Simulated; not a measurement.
# AgI: the effect of functional

AgI:

```xyz
2
Lattice="0.0000 3.3000 3.3000 3.3000 0.0000 3.3000 3.3000 3.3000 0.0000" Properties=species:S:1:pos:R:3 pbc="T T T"
I     4.9500    4.9500    4.9500
Ag    0.0000    0.0000    0.0000
```

Measurements of this composition are mostly on another form, of space group No. 229.

The cell isn't the ideal one: volume scaled by 1.06.

Alike in all runs:

```yaml
Program: an electronic-structure code
Task: single point
Potentials_or_basis: all-electron LAPW, scalar-relativistic
Cutoff: 239 eV (chosen from the basis error)
Basis_error_allowed: 0.001 eV/atom
k_mesh: 7 × 7 × 7
Occupations: fermi-dirac, width 0.05 eV
Spin: no spin polarisation
```

Problem. One run gave: gap on the mesh 1.83 eV; pressure -0.3 GPa. Which functional did it use?
A. r2SCAN
B. LDA
C. PBEsol

Solution. A.

| functional | gap on the mesh (eV) | pressure (GPa) |
| --- | --- | --- |
| LDA | 1.05 | -3.5 |
| PBEsol | 1.21 | -1.9 |
| r2SCAN | 1.83 | -0.3 |

Caveats: spin-orbit coupling is left out, which moves the levels of the heavy elements.

Runs at the PBE level aren't shown here.

Wall times with 2 atoms in the input: LDA single point, 11 s; PBEsol single point, 15 s; r2SCAN single point, 21 s. They ran on one thread of Intel Xeon at 2.7 GHz. Each time covers all that its run computed. The hosts were shared, so the times are rough. The program was a development build.
